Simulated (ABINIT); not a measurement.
Runs of ABINIT 10.8.3 (patched build) on HfSeS. Symmetry: P3m1, No. 156, trigonal system. Conventional cell: a = 3.702 Å, b = 3.702 Å, c = 6.283 Å, α = 90.00°, β = 90.00°, γ = 120.00°. Hf (site symmetry 3m) is surrounded by 3 S at 2.54 Å and 3 Se at 2.67 Å. Se (site symmetry 3m) is surrounded by 3 Hf at 2.67 Å. Around S (site symmetry 3m) lie 3 Hf at 2.54 Å. The cell comes from a database or a generator and needn't be the stable form of this composition.

```csv
level,gap on the mesh (eV),pressure (GPa),largest force (eV/Å)
SCAN,1.11,-0.5,0.89
r2SCAN,(a),0.4,0.05
PBEsol,(d),-1.7,(b)
AM05,0.76,-1.4,0.12
BLYP,0.86,5.1,0.48
LDA,0.68,-3.9,(c)
```

Alike in all rows: task band structure; potentials or basis JTH PAW PBE v2.0; no spin polarisation; cell as given; k mesh 8 × 8 × 5; cutoff (eV) 653; smearing fermi-dirac 0.05 eV.

Question: Estimate the missing entries.

Answer: (a) 1.15; (b) 0.07; (c) 0.24; (d) 0.74.

Caveats: the PAW data sets were made with another functional, which shifts forces and pressure a little; spin-orbit coupling is left out, which moves the levels of the heavy elements; this functional lacks dispersion, which binds the layers, so the pressure and a relaxed spacing across them are unreliable (some runs).

A k mesh can miss the band edges, and the runs leave out spin-orbit coupling on Hf, Se.

Wall time of the runs with 3 atoms in the input: LDA band structure, 2 min; BLYP band structure, 2 min; AM05 band structure, 2.1 min; PBEsol band structure, 2.1 min; SCAN band structure, 6.3 min; r2SCAN band structure, 6.4 min. They ran on one thread of Arm Neoverse V2. Launch command: `abinit run.abi > log 2>&1`. This isn't a like-for-like benchmark. The hosts were shared, so the times are rough.
